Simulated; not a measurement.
Take a crystal in which Li has been replaced by Na on all its sites, with the cell rescaled by a rough guess (in some cases also distorted within its space group) and nothing relaxed:

```
Na In
1.0
     0.00000    3.72180    3.72180
     3.72180    0.00000    3.72180
     3.72180    3.72180    0.00000
Na In
2 2
Direct
  0.00000 0.00000 0.00000
  0.25000 0.25000 0.25000
  0.50000 0.50000 0.50000
  0.75000 0.75000 0.75000
```

Method: DFT PBE, scalar-relativistic, plane waves, PAW.

Settings: cutoff 420 eV, Γ-centred mesh 10×10×10 on the computed 4-atom cell, Gaussian smearing of 0.10 eV; no spin polarisation.

Will this cell want to expand or contract, and how hard?

The pressure is 0.2 GPa (positive in compression), so the cell would hardly change its volume.

Is it a metal on this mesh?

Yes, a band crosses the Fermi level.

What is its energy against the elements in their standard states?

-0.157 eV/atom at this unrelaxed geometry, with the elements in the same functional.

Timing: 3 timed runs behind this took 2.2 to 31 s of wall time each, on one thread (processor not recorded). For example: PBE single point, 6.9 s. The program was a development build.
